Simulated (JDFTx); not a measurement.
The system is BaF2.

```xyz
6
Lattice="4.4554 0.0000 0.0000 -2.2277 3.8585 0.0000 0.0000 0.0000 6.2167" Properties=species:S:1:pos:R:3 pbc="T T T"
Ba    2.2277    1.2862    4.6625
Ba    0.0000    2.5723    1.5542
F     0.0000    2.5723    4.6625
F     2.2277    1.2862    1.5542
F     0.0000    0.0000    0.0000
F     0.0000    0.0000    3.1083
```

The cell comes from a database or a generator and needn't be the stable form of this composition.

| Quantity | Value |
| --- | --- |
| Program | JDFTx 1.7.0 (patched build) |
| Task | relaxation of cell and atoms |
| Functional | LDA |
| Potentials or basis | PseudoDojo-SR-LDA-0.4.1-standard with smoothed tails |
| Cutoff | 1143 eV |
| Density cutoff | 9143 eV |
| k mesh | 5 × 5 × 3 |
| Occupations | fermi-dirac, width 0.05 eV |
| Spin | no spin polarisation |

At the start: pressure -7.3 GPa; volume 17.81 Å³/atom.

Problem. Where does the relaxation end?

Solution. Over 9 steps the energy falls by 53.5 meV/atom and the volume is 15.62 Å³/atom (-12.3 %); space group P6_3/mmc (No. 194, to 0.05 Å).

The path:
```tsv
step	energy change (eV)	largest force (eV/Å)	pressure (GPa)	volume (Å³)
1	0.0000	0.0000	-7.32	106.87
2	-0.0924	0.0000	-6.29	104.74
3	-0.2838	0.0000	0.88	94.62
4	-0.3018	0.0000	-0.49	95.57
5	-0.3096	0.0000	-0.27	95.00
6	-0.3206	0.0000	-0.02	93.86
7	-0.3208	0.0000	-0.04	93.75
8	-0.3208	0.0000	0.00	93.71
9	-0.3208	0.0000	0.01	93.71
```

Final structure:
```xyz
6
Lattice="4.3243 0.0000 0.0000 -2.1622 3.7450 0.0000 0.0000 0.0000 5.7866" Properties=species:S:1:pos:R:3 pbc="T T T"
Ba    2.1622    1.2483    4.3399
Ba    0.0000    2.4966    1.4466
F     0.0000    2.4966    4.3399
F     2.1622    1.2483    1.4466
F     0.0000    0.0000    0.0000
F     0.0000    0.0000    2.8933
```

Caveat: the k mesh is coarse; this release of the barium file is off; the plane waves are those of the starting cell, so after so large a change of volume the result is rough.

Run time: the LDA cell relaxation behind this (6 atoms in its input) took 6.3 min on 2 threads of Arm Neoverse V2. Command: `jdftx -c 2 -i BaF2.in -o BaF2.out`. The host was shared with other jobs.
